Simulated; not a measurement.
**Where the states of MnCl₂ lie**

```
Mn Cl
1.0
     1.84300    1.06406    5.82333
    -1.84300    1.06406    5.82333
     0.00000   -2.12811    5.82333
Mn Cl
1 2
Direct
  0.00000 0.00000 0.00000
  0.25000 0.25000 0.25000
  0.75000 0.75000 0.75000
```

The cell is COD entry 9009130, as deposited and not checked against the literature; nothing was relaxed. Its inner coordinates are ideal values, not refined ones.

Semilocal functionals without U often leave such compounds metallic or with too small a gap, and the real magnetic order may differ.

Other magnetic orders may lie lower; this is the state that the run reached.

The calculation used an electronic-structure code, DFT, PBE, all-electron LAPW, scalar-relativistic.

The runs use a Γ-centred 11×11×11 k mesh, Fermi–Dirac smearing of 0.05 eV, basis error target 1 meV/atom, spin-polarised from start moments Mn1 4 μB, ending with a cell moment of 5.00 μB.

Where is the centre of the filled Mn 3d states between -13 eV and the top of the filled states?

-1.97 eV from the valence-band top.

Tabulate the density of states.

States per eV and cell, averaged over 0.6 eV, from -5.1 to 6.7 eV, with energies (bin centres) from the valence-band top; empty bins are left out. The partial columns, the largest 4 alone, are projections on Löwdin-orthogonalised atomic shells (those that the program's projection atoms carry: the occupied ones and, for some elements, an empty d or f shell; other empty shells have no column), summed over atoms of an element and both spins. Weights on diffuse s and p shells depend on that basis and aren't pure angular character.
```tsv
E (eV)	spin-up	spin-down	Cl 3p	Mn 3d	Mn 4s	Cl 3s
-4.9	1.25	0.08	0.96	0.13	0.20	0.02
-4.3	1.88	1.85	3.01	0.34	0.27	0.06
-3.7	2.90	1.29	2.98	1.10	0.05	0.02
-3.1	2.24	1.92	3.37	0.68	0.03	0.02
-2.5	1.52	3.69	4.55	0.59	0.01	0.02
-1.9	2.94	1.16	1.56	2.49	0.02	0.01
-1.3	2.27	0.02	0.58	1.69	0.01	0.00
-0.7	0.68	0.00	0.26	0.40	0.00	0.01
-0.1	2.66	0.00	1.23	1.40	0.00	0.01
1.7	0.00	0.45	0.01	0.41	0.00	0.00
2.3	0.00	2.86	0.09	2.69	0.01	0.00
2.9	0.00	3.96	0.32	3.56	0.01	0.01
3.5	0.02	1.06	0.13	0.91	0.01	0.02
4.1	0.09	0.01	0.02	0.00	0.06	0.01
4.7	0.65	0.05	0.15	0.00	0.43	0.05
5.3	0.93	0.14	0.23	0.00	0.66	0.04
5.9	0.37	0.71	0.12	0.01	0.42	0.04
6.5	0.78	1.16	0.16	0.01	0.53	0.02
```

The run behind this (3 atoms in its input) took 79 s on one thread (processor not recorded). The program was a development build.
